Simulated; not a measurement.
The system is LaSe.

```
La Se
1.0
     0.00000    3.03000    3.03000
     3.03000    0.00000    3.03000
     3.03000    3.03000    0.00000
La Se
1 1
Direct
  0.00000 0.00000 0.00000
  0.50000 0.50000 0.50000
```

- Program: an electronic-structure code
- Task: relaxation of cell and atoms
- Functional: RPBE
- Dispersion: D3(BJ)
- Potentials or basis: all-electron LAPW, scalar-relativistic
- Basis error allowed: 0.001 eV/atom
- k mesh: 8 × 8 × 8
- Occupations: fermi-dirac, width 0.05 eV
- Spin: no spin polarisation

At the start: volume 27.82 Å³/atom.

How do energy, volume and symmetry change on relaxing?

Over 6 steps the energy falls by 368.1 meV/atom and the volume is 22.37 Å³/atom (-19.6 %); space group Fm-3m (No. 225, to 0.05 Å).

Step by step:
| step | energy change (eV) | largest force (eV/Å) | volume (Å³) |
| --- | --- | --- | --- |
| 1 | 0.0000 | 0.0000 | 55.64 |
| 2 | -0.6549 | 0.0000 | 47.89 |
| 3 | -0.7134 | 0.0000 | 43.21 |
| 4 | -0.7359 | 0.0000 | 44.92 |
| 5 | -0.7362 | 0.0000 | 44.73 |
| 6 | -0.7362 | 0.0000 | 44.73 |

Final structure:
```
CELL_PARAMETERS angstrom
0.00000 2.81751 2.81751
2.81751 0.00000 2.81751
2.81751 2.81751 0.00000
ATOMIC_POSITIONS crystal
La 0.00000 0.00000 0.00000
Se 0.50000 0.50000 0.50000
```

Caveat: the volume moved by over 15 %; the volume moved by -20 % from the deposited cell, more than functionals usually miss.

The RPBE+D3(BJ) cell relaxation behind this (2 atoms in its input) took 19 s of wall time on 2 threads of Arm Neoverse V1, with a peak memory of 0.31 GiB. Launch command: `dft run input.yaml --threads 2 --pin off --max-ram 6144MiB --backend cpu --events-out ev --progress --plain --runs-dir out`. The host was shared, and the program was a development build.
